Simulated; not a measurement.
Run, YMoClO4

The input, for the program (plane waves, PAW):

```yaml
crystal:
  lattice:
    - [5.0635028, 3.58100387, 0.0]
    - [5.0635028, -3.58100387, 0.0]
    - [1.99485175, 0.0, -6.4722917]
  atoms:
    - { symbol: "Y", position: [0.22105, 0.22105, 0.88962] }
    - { symbol: "Y", position: [0.77895, 0.77895, 0.11038] }
    - { symbol: Cl, position: [0.00979, 0.00979, 0.23778] }
    - { symbol: Cl, position: [0.99021, 0.99021, 0.76222] }
    - { symbol: Mo, position: [0.36315, 0.36315, 0.2692] }
    - { symbol: Mo, position: [0.63685, 0.63685, 0.7308] }
    - { symbol: O, position: [0.2958, 0.2958, 0.5338] }
    - { symbol: O, position: [0.7042, 0.7042, 0.4662] }
    - { symbol: O, position: [0.4583, 0.4583, 0.797] }
    - { symbol: O, position: [0.5417, 0.5417, 0.203] }
    - { symbol: O, position: [0.50958, 0.88778, 0.8468] }
    - { symbol: O, position: [0.11222, 0.49042, 0.1532] }
    - { symbol: O, position: [0.49042, 0.11222, 0.1532] }
    - { symbol: O, position: [0.88778, 0.50958, 0.8468] }
  symmetry: { tolerance: 0.0003 }
kpoints:
  mp_grid: { grid: [5, 5, 4], shift: [0, 0, 0] }
  band_path:
    path:
      - [0.0, 0.0, 0.0]
      - [0.38691783, -0.38691783, 0.0]
      - [-0.38691783, -0.61308217, 0.0]
      - [-0.5, -0.5, 0.0]
      - [0.0, 0.0, 0.0]
      - [-0.5, -0.5, -0.5]
      - [-0.32661704, -0.67338296, -0.5]
      - [0.32661704, -0.32661704, -0.5]
      - [0.0, 0.0, -0.5]
      - [0.0, 0.0, 0.0]
      - [0.0, -0.5, -0.5]
    npoints: 6
magnetization:
  spin_polarized: false
scf:
  occupations: { method: fermi_dirac }
  lower_state_search: "off"
  max_iter: 200
hamiltonian:
  pseudopotentials: { kind: paw }
  xc: lda
basis:
  ecutwfc: 420
  fft_grid_basis: typed
output:
  forces: true
  stress: true
  eigenvalues: true
  bader: true
  populations: true
  elf: true
  write_potential: true
  volumetric_format: npy
  dos:
    e_range: [-12, 8]
    de: 0.05
    projected: { site_lists: { Cl: [Cl], Mo: [Mo], O: [O], "Y": ["Y"] } }
checkpoint:
  read: saved_state
```

The run starts from an earlier solution of this cell. 

Output (shortened):

```
SCF iter   1: F=—  Δρ=8.21e-4  dr2=7.38e-4
SCF iter   2: F=—  Δρ=4.48e-4  dr2=1.63e-4
SCF iter   3: F=—  Δρ=2.22e-4  dr2=6.12e-5
SCF iter   4: F=—  Δρ=4.22e-5  dr2=4.16e-6
SCF iter   5: F=—  Δρ=1.77e-5  dr2=4.78e-7
SCF iter   6: F=—  Δρ=1.44e-5  dr2=4.41e-7
SCF iter   7: F=-23722.0289 eV  Δρ=1.76e-6  dr2=9.13e-9
Free energy (F): -23722.0289 eV
Harris-Foulkes:  -23722.0289 eV  (|F-HF|=3.78e-10)
Internal energy: -23722.0289 eV  (E = F + TS)
E sigma→0 (E₀):  -23722.0289 eV
Entropy (-TS):    0.0000 eV (-0.000 meV/atom)
Fermi energy:    6.4285 eV
--- Stress (GPa, compression-positive) ---
       -0.1061       0.0000       0.1927
        0.0000      -0.0763       0.0000
        0.1927       0.0000      -0.0530
  P = ⅓ Tr σ = -0.0785 GPa (-0.785 kbar)
--- Löwdin populations: 14 sites ---
  site symbol       q [e]
     0      Y      9.9379
     1      Y      9.9379
     2     Cl      7.3269
     3     Cl      7.3269
     4     Mo     12.3612
     5     Mo     12.3612
     6      O      6.4947
     7      O      6.4947
     8      O      6.5199
     9      O      6.5199
    10      O      6.5443
    11      O      6.5443
    12      O      6.5443
    13      O      6.5443
  spilling = 0.0048 (of n_electrons = 112.0000)
--- Bader charges: 14 sites ---
  site symbol  charge [e]  shift [e]
     0      Y      2.2031     0.0001
     1      Y      2.2031     0.0001
     2     Cl     -0.7017     0.0000
     3     Cl     -0.7017     0.0000
     4     Mo      2.6317     0.0143
     5     Mo      2.6317     0.0143
     6      O     -0.9769     0.0038
     7      O     -0.9769     0.0038
     8      O     -1.0030     0.0037
     9      O     -1.0030     0.0037
    10      O     -1.0766     0.0034
    11      O     -1.0766     0.0034
    12      O     -1.0766     0.0034
    13      O     -1.0766     0.0034
```

Origin: a database entry at a rescaled volume.

Run time: the run behind this (14 atoms in its input) took 2.7 min on one thread (processor not recorded). The program was a development build.
